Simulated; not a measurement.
Debugging a calculation of Mo₂N

Intended: Mo₂N, r2SCAN, plane waves and PAW. The input:

```yaml
crystal:
  lattice:
    - [1.4407811828, 0.8318354038, 5.0020960731]
    - [-1.4407811828, 0.8318354038, 5.0020960731]
    - [0.0, -1.6636708075, 5.0020960731]
  atoms:
    - { symbol: Mo, position: [0.24289148, 0.24289148, 0.24289148] }
    - { symbol: Mo, position: [0.75710852, 0.75710852, 0.75710852] }
    - { symbol: "N", position: [0.0, 0.0, 0.0] }
basis:
  ecutwfc: 500
kpoints:
  mp_grid: { grid: [18, 18, 18] }
hamiltonian:
  xc: r2scan
scf:
  occupations: { method: gaussian, width: 0.1 }
  max_iter: 12
  convergence: { dr2_threshold: "1e-19 eV" }
output:
  forces: true
  stress: true
  eigenvalues: true
```

Command:

```bash
dft run input.yaml --threads 1 --pin off --max-ram 2560MiB --backend cpu --events-out ev --progress --plain --runs-dir out
```

The program printed (HF is the Harris–Foulkes energy, dr2 the density residual in eV):

```text
basis.fft_grid_basis auto: the FFT boxes are laid along the combinations [[1, 0, -1], [0, 1, -1], [0, 0, 1]] of the cell's own vectors, 2.882, 2.882 and 5.272 Å long. The dense box has 24×24×40 points. Along the cell's own vectors, as sized, it would have 40×40×40, 2.78 times as many. Of the 12 symmetry operations that the crystal satisfies within crystal.symmetry.tolerance (time reversal apart …
Pseudopotential: Mo, paw, valence charge 14, recommended cutoff 500 eV (meta_gga)
Pseudopotential: N, paw, valence charge 5, recommended cutoff 500 eV (meta_gga)
Crystal: 3 atoms, lattice volume = 35.970 Å³
Basis set: ecut = 500 eV, 895 PW (Γ), FFT grids on a1−a3, a2−a3, a3, exchange–correlation on 96×96×160 points (64 copies of the dense FFT grid, shifted against one another)
Bands: 21, of which v1, the nominal top of the filled ones, is band 17 counted from 1 (16 counted from 0)
Symmetry: 12 space group operations
Space group: R-3m (ITA 166), of the structure as read, at distance tolerance 3.3e-5 Å
k-points: 580 of 5832
PAW frozen core: Mo, regenerated for the run's functional (the file was generated under x = pbe(κ = 0.804, μ = 0.2195), c = pbe(β = 0.0667))
PAW frozen core: N, regenerated for the run's functional (the file was generated under x = pbe(κ = 0.804, μ = 0.2195), c = pbe(β = 0.0667))
Initial density: superposition of atomic densities, corrected by the library's trained network
SCF iter   1: HF=-10320.850110 eV  Δρ=1.39e-2  dr2=4.74e-2  dr2_τ=1.20e-1
SCF iter   2: HF=-10320.917220 eV  Δρ=8.49e-3  dr2=1.61e-2  dr2_τ=1.29e-3
SCF iter   3: HF=-10320.921524 eV  Δρ=3.30e-3  dr2=5.18e-3  dr2_τ=9.12e-4
SCF iter   4: HF=-10320.921524 eV  Δρ=8.62e-4  dr2=5.72e-4  dr2_τ=1.68e-5
   ...
SCF iter  10: HF=-10320.921479 eV  Δρ=8.21e-8  dr2=1.84e-12  dr2_τ=3.13e-13
SCF iter  11: HF=-10320.921479 eV  Δρ=1.78e-8  dr2=8.53e-14  dr2_τ=4.65e-15
SCF iter  12: HF=-10320.921479 eV  Δρ=4.16e-9  dr2=4.50e-15  dr2_τ=5.35e-16
Error: did not converge after 12 iterations: dr2 = 4.50e-15 (threshold 1.00e-19), under the density mixer `msr1`, which `scf.mixing.algorithm: auto` chose by the deck's other keys (type `scf.mixing.algorithm: msr1` to keep it); raise `scf.max_iter`, which need not help a stalled SCF …
```

Problem. What is the cause?
A. An SCF threshold too tight for the iterations allowed
B. Starting moments without spin polarisation
C. No empty bands beside a smearing
D. A charge on a gapped cell under fixed occupations
E. Lattice vectors in bohr read as angstrom

Solution. A. The residual can't fall so far within the iterations allowed. The cure is the default threshold.

The change to the input:

```diff
 scf:
-  max_iter: 12
-  convergence: { dr2_threshold: "1e-19 eV" }
```

With the mended input the run converges and gives a pressure of -0.94 GPa, a largest force of 0.013 eV/Å, no gap.

The mended run took 47 s on 1 thread of Intel(R) Xeon(R) Platinum 8259CL CPU @ 2.50GHz (Skylake/Cascade Lake), with other jobs on the host, peak memory 0.82 GiB.